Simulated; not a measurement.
WN2:

```
W N
1.0
     1.44500    0.83427    5.46667
    -1.44500    0.83427    5.46667
     0.00000   -1.66854    5.46667
W N
1 2
Direct
  0.00000 0.00000 0.00000
  0.82300 0.82300 0.82300
  0.17700 0.17700 0.17700
```

```yaml
Program: an electronic-structure code
Task: single point
Functional: PBE
Potentials_or_basis: built-in PAW
Cutoff: "420 eV (not typed: the program's choice for these potentials)"
k_mesh: 11 × 11 × 11
Occupations: fermi-dirac, width 0.05 eV
Spin: no spin polarisation
```

On this cell: pressure -19.0 GPa; largest force 0.344 eV/Å; band gap on the k mesh none (metal or under the smearing width).

The same run follows on a disturbed copy (atoms moved at random, drawn with an rms of 0.05 Å):

```xyz
3
Lattice="1.4450 0.8343 5.4667 -1.4450 0.8343 5.4667 0.0000 -1.6685 5.4667" Properties=species:S:1:pos:R:3 pbc="T T T"
W    -0.0067    0.0116   -0.0476
N    -0.0074    0.0210   13.4900
N    -0.0006   -0.0423    2.8945
```

Task: What changes?

Result: The energy (extrapolated to zero smearing) moves by -6.5 meV/atom; pressure -19.2 GPa; largest force 0.790 eV/Å; band gap on the k mesh none (metal or under the smearing width).

Forces on the atoms (eV/Å):
```
W   -0.002  0.028 -0.342
N    0.007  0.498 -0.248
N   -0.005 -0.526  0.589
```

Stress tensor (GPa, compression positive):
```
-16.64  -0.38  -0.02
 -0.38 -25.16  -0.43
 -0.02  -0.43 -15.67
```

Caveats: so large a pressure means that the cell lies far from this level's equilibrium, or that cutoff or potentials fall short (some runs).

Run times: of two timed runs behind this (PBE single point; inputs of 3 atoms), the shorter needed 2 s of wall time and the longer 11 s, on 2 threads of Intel Xeon 6975P-C (Granite Rapids). Launch command: `dft run input.yaml --threads 2 --pin off --max-ram 5120MiB --backend cpu --events-out ev --progress --plain --runs-dir out`. The hosts were shared, so the times are rough. The program was a development build.
